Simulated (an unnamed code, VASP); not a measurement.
# Cross-check of ScPt3 between VASP and the unnamed code, part 2 of 2

Wanted: the spread between two codes on one cell, functional and k mesh. The cell is taken from a series of runs on this material, whose earlier steps may have relaxed, scaled, displaced or heated it; both programs get it as it stands.

VASP 6.6.1 and the unnamed code.

So far: Starting point; the unnamed code: relaxation of cell and atoms, PBEsol with D3(BJ); VASP: relaxation of cell and atoms, PBEsol with D3(BJ).

### 3. VASP: relaxation of cell and atoms, PBEsol with D3(BJ) (continued)

Level of this step: VASP Kohn-Sham DFT of a periodic cell, PBEsol with D3(BJ), VASP PAW PBE potentials, recommended; plane waves and PAW (Pt, Sc_sv) (VASP).

Numbers of over 12 decimals in the logs are rounded to 6 here.

From OUTCAR (step 3):

```text
 ion  position               nearest neighbor table
   1  0.500  0.500  0.000-   2 2.80   3 2.80   4 2.80   2 2.80   3 2.80   2 2.80   4 2.80   2 2.80
                             3 2.80   4 2.80   3 2.80   4 2.80
   2  0.500  0.000  0.500-   1 2.80   3 2.80   4 2.80   1 2.80   4 2.80   1 2.80   3 2.80   1 2.80
                             3 2.80   4 2.80   4 2.80   3 2.80
   3  0.000  0.500  0.500-   1 2.80   2 2.80   4 2.80   1 2.80   4 2.80   2 2.80   4 2.80   4 2.80
                             1 2.80   2 2.80   1 2.80   2 2.80
   4  0.000  0.000  0.000-   1 2.80   2 2.80   3 2.80   2 2.80   3 2.80   1 2.80   3 2.80   3 2.80
                             1 2.80   2 2.80   2 2.80   1 2.80

----------------------------------------------------------------------------------------

  volume of cell :      62.0051

  direct lattice vectors                    reciprocal lattice vectors
     3.958000000  0.000000000  0.000000000     0.252652855  0.000000000  0.000000000
     0.000000000  3.958000000  0.000000000     0.000000000  0.252652855  0.000000000
     0.000000000  0.000000000  3.958000000     0.000000000  0.000000000  0.252652855

 Following reciprocal coordinates:
            Coordinates               Weight
  0.000000  0.000000  0.000000      1.000000
  0.125000  0.000000  0.000000      6.000000
  0.250000  0.000000  0.000000      6.000000
  0.375000  0.000000  0.000000      6.000000
[...]
12       6.8653      2.00000
     13       7.3920      2.00000
     14       7.3920      2.00000
     15       8.8391      2.00000
     16       8.8391      2.00000
     17       8.8801      2.00000
     18       8.8801      2.00000
     19       9.4640      2.00000
     20      10.4742      0.00172
     21      11.3087      0.00000
     22      12.6414      0.00000
     23      12.6414      0.00000
     24      13.4741      0.00000

 k-point    17 :       0.2500    0.1250    0.1250
  band No.  band energies     occupation
      1     -38.4417      2.00000
      2     -17.2620      2.00000
      3     -17.2394      2.00000
      4     -17.2348      2.00000
      5       1.8264      2.00000
      6       4.1691      2.00000
      7       4.2468      2.00000
      8       4.4062      2.00000
      9       4.5064      2.00000
     10       4.7950      2.00000
     11       4.9337      2.00000
     12       6.5948      2.00000
     13       7.3842      2.00000
     14       7.5040      2.00000
     15       7.7200      2.00000
     16       8.0908      2.00000
     17       8.4115      2.00000
     18       8.8650      2.00000
     19       9.0923      2.00000
     20      10.1923      0.38866
     21      10.3170      0.03907
     22      12.3850      0.00000
     23      12.7314      0.00000
     24      12.9622      0.00000

 k-point    18 :       0.3750    0.1250    0.1250
  band No.  band energies     occupation
      1     -38.4403      2.00000
      2     -17.2824      2.00000
      3     -17.2439      2.00000
      4     -17.2372      2.00000
      5       2.6105      2.00000
      6       4.3660      2.00000
      7       4.6032      2.00000
      8       4.7766      2.00000
      9       4.9638      2.00000
     10       5.2481      2.00000
     11       5.5850      2.00000
     12       6.3243      2.00000
     13       6.7139      2.00000
     14       6.7306      2.00000
     15       7.4633      2.00000
     16       7.8264      2.00000
     17       7.8782      2.00000
     18       8.5447      2.00000
     19       8.8960      2.00000
     20       9.0408      2.00000
     21      10.1206      1.00570
     22      12.1074      0.00000
     23      12.3864      0.00000
     24      12.8799      0.00000

 k-point    19 :       0.5000    0.1250    0.1250
  band No.  band energies     occupation
      1     -38.4397      2.00000
      2     -17.2910      2.00000
      3     -17.2456      2.00000
      4     -17.2382      2.00000
      5       3.1394      2.00000
      6       4.2955      2.00000
      7       4.8264      2.00000
      8       4.8994      2.00000
      9       5.4375      2.00000
     10       5.5780      2.00000
     11       5.8100      2.00000
     12       6.1377      2.00000
     13       6.3103      2.00000
     14       6.3400      2.00000
     15       7.2911      2.00000
     16       7.4157      2.00000
     17       8.0302      2.00000
     18       8.1117      2.00000
     19       8.6785      2.00000
     20       8.8513      2.00000
     21      10.0512      1.60437
     22      12.0052      0.00000
     23      12.2719      0.00000
     24      12.8236      0.00000

 [... further k-points ...]

------------------------ aborting loop because EDIFF is reached ----------------------------------------

 Edisp (eV)   -2.91214

 E8    (eV) :    -2.0104

  FORCE on cell =-STRESS in cart. coord.  units (eV):
  Direction    XX          YY          ZZ          XY          YZ          ZX
  --------------------------------------------------------------------------------------
  augment   183.58925   183.58925   183.58925     0.00000    -0.00000     0.00000
  -------------------------------------------------------------------------------------
  Total      -0.01268    -0.01268    -0.01268    -0.00000    -0.00000    -0.00000
  in kB      -0.33977    -0.33977    -0.33977    -0.00000    -0.00000    -0.00000
  external pressure =       -0.34 kB  Pullay stress =        0.00 kB

 VOLUME and BASIS-vectors are now :
 -----------------------------------------------------------------------------
  energy-cutoff  :      600.00
  volume of cell :       59.81
      direct lattice vectors                 reciprocal lattice vectors
     3.910676609  0.000000000 -0.000000000     0.255710226 -0.000000000 -0.000000000
     0.000000000  3.910676609 -0.000000000    -0.000000000  0.255710226 -0.000000000
     0.000000000  0.000000000  3.910676609     0.000000000  0.000000000  0.255710226

 POSITION                                       TOTAL-FORCE (eV/Angst)
 -----------------------------------------------------------------------------------
      1.95534      1.95534     -0.00000        -0.000000      0.000000      0.000000
      1.95534      0.00000      1.95534         0.000000     -0.000000      0.000000
      0.00000      1.95534      1.95534         0.000000      0.000000      0.000000
      0.00000      0.00000      0.00000         0.000000      0.000000      0.000000
 -----------------------------------------------------------------------------------
    total drift:                                0.000000     -0.000000     -0.000000

  FREE ENERGIE OF THE ION-ELECTRON SYSTEM (eV)
  ---------------------------------------------------
  free  energy   TOTEN  =       -34.5968771684 eV

  energy  without entropy=      -34.5697586216  energy(sigma->0) =      -34.58331790

 reached required accuracy - stopping structural energy minimisation

[... 5 further parts left out ...]
```

Dispersion corrections of this kind ignore metallic screening and tend to overbind metals.

### 4. Differences

Known differences besides the potentials themselves: the data sets hold 65 valence electrons in the unnamed code (on its default PAW (the set named soft_2) files) and 41 in VASP; the cutoff is 420 eV in the unnamed code and 600 eV in VASP; the unnamed code makes its cores anew for this functional, VASP keeps those of its PBE data sets; the unnamed code adds a Pulay correction to the stress that steers its cell, VASP none. Total energies have different zeros and are not compared.

Both answers:

| quantity | unnamed code | VASP | difference |
| --- | --- | --- | --- |
| volume (Å³) | 59.76 | 59.81 | -0.08 % |
| edge a after relaxation, in the typed setting (Å) | 3.910 | 3.911 | -0.03 % |

### 5. Results

```json
{
 "difference in volume (relaxation of cell and atoms, PBEsol with D3(BJ))": "-0.079 %"
}
```

**Reading.** The difference in volume is -0.079 % (relaxation of cell and atoms, PBEsol with D3(BJ)), within the 1.2 % picked in this series as the mark of a large difference, as far as the stopping tolerances let one tell. The data sets hold unlike numbers of valence electrons (65 in the unnamed code and 41 in VASP), so part of the differences may come from the potentials. Such differences can come from data sets, numerical settings and the points named under the comparisons, not from the functional's error against experiment.

Run times and hardware (cell relaxation, ScPt3, 4 atoms, k-mesh 8×8×8), on shared hosts:

| program | level | cutoff | hardware | wall time |
| --- | --- | --- | --- | --- |
| VASP | PBEsol+D3(BJ) | 600 eV | 1 MPI rank of an x86-64 processor (model not recorded) | not given |
| unnamed code | PBEsol-D3(BJ) | 420 eV | 4 threads of Arm Neoverse N1 | 15 s |

[Lines on the potential files, build, host, timing and source positions are cut from VASP's logs without a mark.]

[Logs are printed without paths, hosts, clocks, repeated set-up lines and the standing remarks that a program may print on its own settings, such as how far it seeks lower states.]

[Hosts, paths, dates, database ids (printed as entryN), source tags and the programs' standing remarks are cut or masked in the printed files.]

[VASP runs that did not converge can be left out without a line of their own.]
